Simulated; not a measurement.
MnSn2:

```xyz
6
Lattice="-3.3295 3.3295 2.7235 3.3295 -3.3295 2.7235 3.3295 3.3295 -2.7235" Properties=species:S:1:pos:R:3 pbc="T T T"
Sn    1.0808    2.2487    2.7235
Sn    2.2487   -1.0808    2.7235
Sn    2.2487    1.0808    0.0000
Sn    1.0808    4.4103    0.0000
Mn    0.0000    0.0000    4.0853
Mn    0.0000    0.0000    1.3618
```

Base run:

* Program: an electronic-structure code
* Functional: PBEsol
* Potentials or basis: built-in PAW
* Cutoff: 420 eV (not typed: the program's choice for these potentials)
* k mesh: 5 × 5 × 5
* Occupations: fermi-dirac, width 0.05 eV
* Spin: collinear spin, ferromagnetic start
* Starting moments: [0.0, 0.0, 0.0, 0.0, 3.0, 3.0] μB
* Fixed moment: 6 μB

Its results: pressure -1.9 GPa; site moments Sn -0.03; Mn +2.98 μB; largest force 0.245 eV/Å.

Problem. The run is repeated on the same cell with these changes: fixed moment from 6 μB to 16 μB; moments at the start from [0.0, 0.0, 0.0, 0.0, 3.0, 3.0] to [0.0, 0.0, 0.0, 0.0, 8.0, 8.0]. What comes out?

Solution. Pressure 29.5 GPa; site moments Sn +0.63; Mn +4.68 μB; largest force 0.670 eV/Å.

Caveats: the total moment is fixed, so each spin has its own Fermi level; the PAW data sets come from PBE, with cores solved anew for the run's functional, which leaves a small shift of forces and pressure; the thresholds are loose for stress; the pressure on the cell as given is tens of GPa (some runs).

Run times: of two timed runs behind this (PBEsol single point; inputs of 6 atoms), the shorter took 10 s of wall time and the longer 11 s, on 2 threads of Arm Neoverse V2. Launch command: `dft run input.yaml --threads 2 --pin off --max-ram 5632MiB --backend cpu --events-out ev --progress --plain --runs-dir out`. The hosts were shared with other jobs. The program was a development build.
